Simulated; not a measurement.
# CdCu$_{2}$GeS$_{4}$: reading a single point

```xyz
16
Lattice="7.6603 0.0000 0.0000 0.0000 6.5280 0.0000 0.0000 0.0000 6.2731" Properties=species:S:1:pos:R:3 pbc="T T T"
S     1.7312    2.2456    2.2520
S     2.0989    4.2824    5.3886
S     5.9291    2.2456    2.2520
S     5.5614    4.2824    5.3886
S     0.0000    1.2991    5.2568
S     3.8302    5.2289    2.1203
Cu    1.9304    2.1151    0.0000
Cu    1.8998    4.4129    3.1365
Cu    5.7299    2.1151    0.0000
Cu    5.7606    4.4129    3.1365
S     0.0000    5.5553    2.4716
S     3.8302    0.9727    5.6081
Cd    0.0000    5.5358    6.2417
Cd    3.8302    0.9923    3.1052
Ge    0.0000    1.1685    3.0738
Ge    3.8302    5.3595    6.2103
```

The numbers come from plane-wave PAW DFT: r2SCAN, no spin polarisation, 500 eV, 4×4×4 Γ-centred k points, fermi-dirac occupations (width 0.0102 eV). Nothing was relaxed.

(1) Which orbitals make up the band edges?

(2) What do density and ELF say about some of the short contacts?

(3) What is the band gap?

(4) Which atom feels the largest force, and which way?

(5) Is the cell too large or too small?

Origin: a database entry at a rescaled volume.

It took 2.2 min on 1 thread of Intel(R) Xeon(R) 6975P-C (Granite Rapids), with other jobs on the host, peak memory 1.6 GiB, starting from a saved density. The time holds forces, stress, DOS, ELF.

## Answers

(1) Within 0.7 eV of the edges, the states project mainly on Cu d (58 %) and S p (36 %) below the gap and on S p (27 %), Ge s (18 %) and S s (18 %) above it.

(2) S–Cu at 2.26 Å: least valence density 0.53 e/Å³ and ELF 0.22 there. S–Cd at 2.49 Å: least valence density 0.44 e/Å³ and ELF 0.22 there. S–Ge at 2.19 Å is left out, since its least density falls inside a PAW sphere. Both are smooth PAW fields, read partly inside the augmentation spheres.

(3) The gap is 1.04 eV, direct at the points sampled.

(4) The largest is on S5 (and as large on other atoms): 0.88 eV/Å, components (0.00, 0.43, 0.77). It makes 154° with the line to a nearest neighbour, Ge15 at 2.19 Å, pointing away from it.

(5) The pressure is 1.5 GPa (compression positive), so with the atoms held at these fractions the cell would first expand; the forces are large, so a full relaxation may end otherwise. The principal stresses 0.9, 1.0, 2.5 GPa differ, so its shape would change too.
